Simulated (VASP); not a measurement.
Ti2Pd:

```
Pd Ti
1.0
    -1.54500    1.54500    5.02700
     1.54500   -1.54500    5.02700
     1.54500    1.54500   -5.02700
Pd Ti
1 2
Direct
  0.00000 0.00000 0.00000
  0.66000 0.66000 0.00000
  0.34000 0.34000 0.00000
```

- Program: VASP 6.6.1
- Task: single point
- Functional: PBE
- Potentials or basis: VASP PAW PBE potentials, release 64 (Pd, Ti_sv)
- Cutoff: 520 eV
- k mesh: 12 × 12 × 12
- Occupations: fermi-dirac, width 0.05 eV
- Spin: no spin polarisation

On this cell: pressure 2.4 GPa; largest force 0.734 eV/Å; band gap on the k mesh none (metal or under the smearing width).

The same run follows on a disturbed copy (atoms moved at random, drawn with an rms of 0.05 Å):

```
CELL_PARAMETERS angstrom
-1.54500 1.54500 5.02700
1.54500 -1.54500 5.02700
1.54500 1.54500 -5.02700
ATOMIC_POSITIONS crystal
Pd 0.99217 0.98441 0.98463
Ti 0.66992 0.66498 0.01536
Ti 0.33738 0.35113 0.00875
```

Problem. What does the disturbed cell give?

Solution. The energy (extrapolated to zero smearing) moves by +6.6 meV/atom; pressure 2.6 GPa; largest force 0.905 eV/Å; band gap on the k mesh none (metal or under the smearing width).

Forces on the atoms (eV/Å):
```
Pd   0.285  0.102  0.220
Ti  -0.036 -0.247  0.638
Ti  -0.249  0.145 -0.858
```

Stress tensor (GPa, compression positive):
```
3.02 0.03 0.00
0.03 3.05 0.33
0.00 0.33 1.86
```

Of two timed runs behind this (PBE single point; inputs of 3 atoms), the shorter needed 4.7 min of wall time and the longer 28 min, on one MPI rank of Intel Xeon Platinum 8488C (Sapphire Rapids). Launch command: `mpirun -np 1 vasp_std > vasp.out`. The hosts were shared with other jobs.
